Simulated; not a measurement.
## Pressure against volume: ZrB

```
CELL_PARAMETERS angstrom
0.00000 2.32500 2.32500
2.32500 0.00000 2.32500
2.32500 2.32500 0.00000
ATOMIC_POSITIONS crystal
Zr 0.00000 0.00000 0.00000
B 0.50000 0.50000 0.50000
```

The cell comes from COD entry 9008776, which wasn't checked; take it as a given geometry.

Spin polarisation is left out, and whether a magnetic state lies lower isn't shown here.

Methods: DFT, PBEsol, all-electron LAPW, scalar-relativistic; DFT, PBEsol, PAW with the program's default frozen-core files, scalar-relativistic.

For LAPW: a Γ-centred 14×14×14 k mesh, Fermi–Dirac smearing of 0.05 eV, basis error target 0.25 meV/atom, no spin polarisation. PAW takes a cutoff of 420 eV at this cell (files made with PBE, cores remade for this functional). The runs share mesh, smearing and spin set-up. Plane-wave (PAW) pressures include the program's estimate of the Pulay term.

The cell above is scaled evenly, with fractional coordinates and shape held.

| V/V(cell) | V (Å³/atom) | P, LAPW (GPa) | P, PAW (GPa) | free energy over the lowest listed, PAW (meV/atom) |
| --- | --- | --- | --- | --- |
| 0.9400 | 11.814 | 48.23 | 48.21 | 283.4 |
| 0.9600 | 12.065 | ? | ? | ? |
| 0.9800 | 12.317 | 35.18 | 35.15 | 153.1 |
| 0.9900 | 12.442 | 32.23 | 32.20 | 126.7 |
| 1.0000 | 12.568 | 29.42 | 29.39 | 102.6 |
| 1.0100 | 12.694 | 26.72 | 26.69 | 80.6 |
| 1.0200 | 12.819 | 24.14 | 24.11 | 60.7 |
| 1.0400 | 13.071 | 19.30 | 19.27 | 26.7 |
| 1.0600 | 13.322 | 14.87 | 14.84 | 0.0 |

**Question.** Fill in the row V/V(cell) = 0.9600.

**Answer.** P, LAPW (GPa) = 41.45, P, PAW (GPa) = 41.42, free energy over the lowest listed, PAW (meV/atom) = 213.1.

Timing: 18 timed runs behind this (inputs of 2 atoms) needed 2.6 to 20 s of wall time each (median 14 s), on one thread of Intel Xeon Platinum 8488C (Sapphire Rapids). Launch command: `dft run input.yaml --threads 1 --pin off --max-ram 3072MiB --backend cpu --events-out ev --progress --plain --runs-dir out`. The hosts were shared with other jobs. The program was a development build.
